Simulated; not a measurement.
Input and command of a calculation (plane waves; scalar-relativistic PAW potentials unless the input names others):

```yaml
crystal:
  lattice:
    - [2.734881193, -2.734881193, 0.0]
    - [2.734881193, 0.0, -2.734881193]
    - [8.9338640012, 8.9338640012, 8.9338640012]
  atoms:
    - { symbol: Si, position: [0.6666666667, 0.6666666667, 0.33161526] }
    - { symbol: Si, position: [1.0, 0.0, 0.1275317718] }
    - { symbol: Si, position: [0.3333333333, 0.3333333333, 0.5356987482] }
    - { symbol: Si, position: [0.6666666667, 0.6666666667, 0.4846778762] }
    - { symbol: Si, position: [1.0, 1.0, 0.280594388] }
    - { symbol: Si, position: [0.3333333333, 0.3333333333, 0.0765108997] }
basis:
  ecutwfc: 30
kpoints:
  mp_grid: { grid: [8, 8, 3] }
hamiltonian:
  xc: pbe
scf:
  occupations: { method: gaussian, width: 0.05 }
  max_iter: 60
output:
  forces: true
  eigenvalues: true
  stress: true
```

```bash
dft run input.yaml --threads 2 --pin off --max-ram 5120MiB --backend cpu --events-out ev --progress --plain --runs-dir out
```

Abridged log:
```
Basis set: ecut = 30 eV, 79 PW (Γ), exchange–correlation on 16×16×60 points (8 copies of the dense FFT grid, shifted against one another)
Bands: 18, of which v1, the nominal top of the filled ones, is band 12 counted from 1 (11 counted from 0)
Symmetry: 12 space group operations
k-points: 25 of 192
SCF iter   1: F=—  HF=-3793.851474 eV  |F-HF|=—  |Δ(HF+E_count)|=         —  Δρ=3.31e-2  dr2=3.45e0  ethr=1.77e-3  ⟨swp⟩=6.4  Hψ=2337  notcnv=0  defer=6
SCF iter   2: F=—  HF=-3793.029365 eV  |F-HF|=—  |Δ(HF+E_count)|=   8.22e-1  Δρ=3.71e-3  dr2=5.00e-2  ethr=1.77e-3  ⟨swp⟩=2.3  Hψ=1075  notcnv=0  defer=27
SCF iter   3: F=—  HF=-3793.078741 eV  |F-HF|=—  |Δ(HF+E_count)|=   4.94e-2  Δρ=1.03e-3  dr2=1.13e-2  ethr=2.08e-4  ⟨swp⟩=3.0  Hψ=816  notcnv=0  defer=34
SCF iter   4: F=—  HF=-3793.079540 eV  |F-HF|=—  |Δ(HF+E_count)|=   7.99e-4  Δρ=4.01e-4  dr2=1.12e-3  ethr=4.71e-5  ⟨swp⟩=2.5  Hψ=672  notcnv=0  defer=34
SCF iter   5: F=—  HF=-3793.080446 eV  |F-HF|=—  |Δ(HF+E_count)|=   9.06e-4  Δρ=1.28e-4  dr2=3.41e-4  ethr=4.66e-6  ⟨swp⟩=2.9  Hψ=669  notcnv=0  defer=34
SCF iter   6: F=—  HF=-3793.080431 eV  |F-HF|=—  |Δ(HF+E_count)|=   1.45e-5  Δρ=2.04e-5  dr2=7.73e-6  ethr=1.42e-6  ⟨swp⟩=2.2  Hψ=518  notcnv=0  defer=34
SCF iter   7: F=—  HF=-3793.090960 eV  |F-HF|=—  |Δ(HF+E_count)|=   1.05e-2  Δρ=7.83e-5  dr2=5.33e-5  ethr=3.22e-8  ⟨swp⟩=3.0  Hψ=1062  notcnv=0  defer=34
SCF iter   8: F=—  HF=-3793.090953 eV  |F-HF|=—  |Δ(HF+E_count)|=   7.77e-6  Δρ=4.28e-5  dr2=1.45e-5  ethr=3.22e-8  ⟨swp⟩=2.4  Hψ=618  notcnv=0  defer=34
SCF iter   9: F=—  HF=-3793.090950 eV  |F-HF|=—  |Δ(HF+E_count)|=   2.50e-6  Δρ=1.48e-5  dr2=2.19e-6  ethr=3.22e-8  ⟨swp⟩=2.1  Hψ=686  notcnv=0  defer=34
SCF iter  10: F=—  HF=-3793.090950 eV  |F-HF|=—  |Δ(HF+E_count)|=   3.66e-7  Δρ=5.25e-6  dr2=2.78e-7  ethr=9.11e-9  ⟨swp⟩=1.8  Hψ=546  notcnv=0  defer=34
SCF iter  11: F=-3793.090950 eV  HF=-3793.090950 eV  |F-HF|=4.71e-9  |Δ(HF+E_count)|=   4.98e-8  Δρ=8.06e-7  dr2=5.73e-9  ethr=4.17e-10  ⟨swp⟩=10.2  Hψ=1870  notcnv=0
SCF 1 converged in 11 iterations: F = -3793.090950 eV  dr2 = 5.73e-9
SCF converged after 11 iterations
Free energy (F): -3793.090950 eV
Harris-Foulkes:  -3793.090950 eV  (|F-HF|=4.71e-9)
Internal energy: -3793.086772 eV  (E = F + TS)
E sigma→0 (E₀):  -3793.088861 eV
Entropy (-TS):   -0.004177 eV (-0.696 meV/atom)
Fermi energy:    2.457497 eV
--- Forces (eV/Å), atoms counted from 1 ---
  atom   1  Si    -0.26732023    -0.26732023    -0.26732023
  atom   2  Si    -0.37325722    -0.37325722    -0.37325722
  atom   3  Si     0.63226840     0.63226840     0.63226840
  atom   4  Si     0.37325722     0.37325722     0.37325722
  atom   5  Si     0.26732023     0.26732023     0.26732023
  atom   6  Si    -0.63226840    -0.63226840    -0.63226840
--- Stress (GPa, compression-positive) ---
        8.548259      -0.193846      -0.193846
       -0.193846       8.548259      -0.193846
       -0.193846      -0.193846       8.548259
  P = ⅓ Tr σ = 8.5483 GPa (85.483 kbar)
```

Task: Find the fault.

Result: The fault is a cutoff far too low (basis.ecutwfc: 420 → 30, the first being the value of the sound run). Setting it back cures it. The log, from which this was withheld above, says: «Warning: basis.ecutwfc = 30 eV is below the records' recommended 420 eV, and the density's cutoff is lower with it unless basis.ecutrho_ratio is high enough to keep the records' density cutoff: compare with a run at a higher cutoff» The run converged all the same, with an energy at zero smearing 3.2 eV/atom above the reference's, pressure 8.55 GPa, largest force 1.095 eV/Å, no gap on the mesh, so convergence alone doesn't show that an input is right. A reference run from the same start on usual settings converged with pressure -0.44 GPa, largest force 0.765 eV/Å, gap on the mesh 0.09 eV.

The run took 0.3 s on 2 threads of Arm Neoverse V2 (shared host), peak memory 0.23 GiB.